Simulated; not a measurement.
Bulk crystal (ZrO₂) after relaxation:

```cif
data_structure
_symmetry_space_group_name_H-M 'Fm-3m'
_symmetry_Int_Tables_number 225
_cell_length_a 5.1158
_cell_length_b 5.1158
_cell_length_c 5.1158
_cell_angle_alpha 90.000
_cell_angle_beta 90.000
_cell_angle_gamma 90.000
_cell_volume 133.89
loop_
_atom_site_label
_atom_site_type_symbol
_atom_site_symmetry_multiplicity
_atom_site_Wyckoff_symbol
_atom_site_fract_x
_atom_site_fract_y
_atom_site_fract_z
_atom_site_occupancy
Zr1 Zr 4 a 0.00000 0.00000 0.00000 1
O1 O 8 c 0.25000 0.75000 0.75000 1
```

Miller indices refer to the conventional cell of Fm-3m (No. 225), a = 5.116 Å, b = 5.116 Å, c = 5.116 Å, α = 90.00°, β = 90.00°, γ = 90.00°. The bulk's gap is 3.32 eV.

The (111) slab of 12 planes, 10.3 Å thick with 15 Å of vacuum as cut; outer planes O (top) and O (bottom).

All numbers below come from DFT PBE, scalar-relativistic, plane waves, PAW. Settings: cutoff 420 eV, Γ-centred mesh 9×9×1 on the computed 12-atom cell, Gaussian smearing of 0.05 eV; no spin polarisation. A dipole correction removes the field between periodic images along c.

Results for the relaxed slab:

| Property | Result |
| --- | --- |
| Surface energy (mean of both faces) | 0.83 J/m² |
| Gap of the slab on the mesh | 3.55 eV |
| Bulk valence band top under the vacuum level | 6.71 eV |
| Bulk conduction band bottom under the vacuum level | 3.39 eV |

Relaxation lowers the energy by 0.051 J/m² a face; the largest move is 0.045 Å.

```csv
plane (bottom to top),atoms,"spacing to next, bulk (Å)",relaxed (Å),change (%)
1,O,0.738,0.792,+7.2
2,Zr,0.738,0.739,+0.1
3,O,1.477,1.411,-4.4
4,O,0.738,0.747,+1.1
5,Zr,0.738,0.736,-0.3
6,O,1.477,1.506,+2.0
7,O,0.738,0.736,-0.3
8,Zr,0.738,0.747,+1.1
9,O,1.477,1.411,-4.4
10,O,0.738,0.739,+0.1
11,Zr,0.738,0.792,+7.2
12,O,,,
```

An odd mesh misses points on the zone edge, so a gap read on it can be too wide.

The reference crystal is the fluorite-type form of ZrO2, which isn't its usual structure.

Wall times, where recorded: PBE cell relaxation (3 atoms), 6.3 s on one thread of Arm Neoverse V1; PBE single point (12 atoms), 25 s on one thread of Intel Xeon Platinum 8488C (Sapphire Rapids); PBE relaxation (12 atoms), 2 min on one thread of Intel Xeon Platinum 8488C (Sapphire Rapids). Launch command: `dft run input.yaml --threads 1 --pin off --max-ram 2560MiB --backend cpu --events-out ev --progress --plain --runs-dir out`. This isn't a like-for-like benchmark. The hosts were shared with other jobs. The program was a development build.
